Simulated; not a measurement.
Relaxation: ZnS

Run with:

```bash
dft run input.yaml --threads 1 --pin off --max-ram 2560MiB --backend cpu --events-out ev --progress --plain --runs-dir out
```

Input:

```yaml
crystal:
  lattice:
    - [0.0, 2.738027, 2.738027]
    - [2.738027, 0.0, 2.738027]
    - [2.738027, 2.738027, 0.0]
  atoms:
    - { symbol: Zn, position: [0.0, 0.0, 0.0] }
    - { symbol: S, position: [0.25, 0.25, 0.25] }
  symmetry: { tolerance: 0.0003 }
kpoints:
  mp_grid: { grid: [6, 6, 6], shift: [0, 0, 0] }
magnetization:
  spin_polarized: false
scf:
  occupations: { method: methfessel_paxton, width: 2.0 }
  max_iter: 75
hamiltonian:
  pseudopotentials: { kind: paw }
  xc: pbe
basis:
  ecutwfc: 420
output:
  forces: true
  stress: true
  eigenvalues: true
relax:
  max_steps: 40
  cell: {}
```

Origin of the cell: a database entry, scaled a little.

Output (shortened):

```
The last accepted step is kept in <dir> (removed where the run ends without a failure and the disk answers)
band count auto-derived: 17 (N_el = 18.0; filled up to band 9; 13 by the electrons, moments and atoms)
Pseudopotentials: kind: paw
Pseudopotential: Zn, paw, valence charge 12, recommended cutoff 420 eV (normal), Zn.paw
Pseudopotential: S, paw, valence charge 6, recommended cutoff 420 eV (normal), S.paw
Functional definition: PBE
  exchange = pbe_x(kappa = kappa, mu = beta*pi^2/3)
  correlation = pbe_c(beta = beta)
Crystal: 2 atoms, lattice volume = 41.053 Å³
Basis set: ecut = 420 eV, 821 PW (Γ), exchange–correlation on 54×54×54 points (8 copies of the dense FFT grid, shifted against one another)
Bands: 17, of which v1, the nominal top of the filled ones, is band 9 counted from 1 (8 counted from 0)
Symmetry: 24 space group operations
[… 6 lines left out …]
Initial density: superposition of atomic densities (neutral atoms: chi_scale 0, normalization atom), corrected by the library's trained network
Functional: x = pbe(κ = 0.804, μ = 0.219515), c = pbe(β = 0.066725)
SCF iter   1: F=—  HF=-4222.545267 eV  Δρ=7.07e-4  dr2=1.67e-4
SCF iter   2: F=—  HF=-4222.545166 eV  S|Δr|=    0.00e0  Δρ=5.16e-4  dr2=5.51e-5
SCF iter   3: F=—  HF=-4222.545176 eV  S|Δr|=    0.00e0  Δρ=1.94e-4  dr2=8.40e-6
SCF iter   4: F=—  HF=-4222.545194 eV  S|Δr|=    0.00e0  Δρ=5.57e-5  dr2=6.08e-7
SCF iter   5: F=—  HF=-4222.545197 eV  S|Δr|=    0.00e0  Δρ=2.83e-5  dr2=1.88e-7
SCF iter   6: F=-4222.545198 eV  HF=-4222.545198 eV  S|Δr|=    0.00e0  Δρ=4.20e-6  dr2=3.84e-9
relax step   1: F+E_penalty+E_count = -4222.545198 eV  Δ(F+E_penalty+E_count) = +0.000e0 eV  max|allowed force component| = 2.313e-16 eV/Å  Δτ_max = 0.0000 Å  P = -2.291 GPa  Ω = 41.053 Å³  ( […]
relax step   2: F+E_penalty+E_count = -4222.553761 eV  Δ(F+E_penalty+E_count) = -8.563e-3 eV  max|allowed force component| = 7.864e-17 eV/Å  Δτ_max = 0.0000 Å  P = -0.938 GPa  Ω = 40.240 Å³ […]
relax step   3: F+E_penalty+E_count = -4222.555494 eV  Δ(F+E_penalty+E_count) = -1.733e-3 eV  max|allowed force component| = 3.007e-17 eV/Å  Δτ_max = 0.0000 Å  P = +0.055 GPa  Ω = 39.696 Å³ […]
relax step   4: F+E_penalty+E_count = -4222.555488 eV  Δ(F+E_penalty+E_count) = +6.376e-6 eV  max|allowed force component| = 3.238e-17 eV/Å  Δτ_max = 0.0000 Å  P = +0.000 GPa  Ω = 39.725 Å³ […]
relax step   5: F+E_penalty+E_count = -4222.555003 eV  Δ(F+E_penalty+E_count) = +4.850e-4 eV  max|allowed force component| = 1.850e-17 eV/Å  Δτ_max = 0.0000 Å  P = -0.001 GPa  Ω = 39.725 Å³  stress off target by 8.81e-4 GPa […]
SCF 5 converged in 6 iterations: F = -4222.555003 eV  dr2 = 9.97e-13
basis re-selected at this cell: Δ(F+E_penalty+E_count) = +4.850e-4 eV, ΔP = -0.001 GPa vs the last step (what re-selecting the basis moved, of the pressure what is left beyond the Pulay corre […]
SCF converged after 6 iterations
Stability not checked: this state was not tested for a lower state beside it, because cold or Methfessel-Paxton smearing, or corrected tetrahedra, fill the levels in a way that the test cannot read (fill_not_monotonic; […]
Free energy (F): -4222.555003 eV
Harris-Foulkes:  -4222.555003 eV  (|F-HF|=4.55e-12)
Internal energy: -4223.018914 eV  (E = F + TS)
E sigma→0 (E₀):  -4222.670981 eV
[… 18 lines left out …]
--- Forces (eV/Å), atoms counted from 1 ---
  atom   1  Zn    -0.000000    -0.000000    -0.000000
  atom   2  S     -0.000000    -0.000000     0.000000
  max |Σ_I F_I| component: 2.78e-17 eV/Å
--- Stress (GPa, compression-positive) ---
       -0.000881      -0.000000      -0.000000
       -0.000000      -0.000881       0.000000
       -0.000000       0.000000      -0.000881
  P = ⅓ Tr σ = -0.0009 GPa (-0.009 kbar)
--- Relaxed structure (4 steps of the walk, 4 accepted, 1 SCFs on fresh bases) ---
  F+E_penalty+E_count = -4222.555003 eV   max|allowed force component| = 1.850e-17 eV/Å   (the final SCF, on the basis selected at the relaxed cell)
```

Q: What is wrong with this input?

A: It holds a smearing of electronvolts: `scf.occupations` typed as { method: methfessel_paxton, width: 2.0 }. The run converged. Its numbers aren't properties of the system.

It ran for 5.5 s on 1 thread of Arm Neoverse V2, on a shared host, peak memory 0.29 GiB, from the program's own first density.
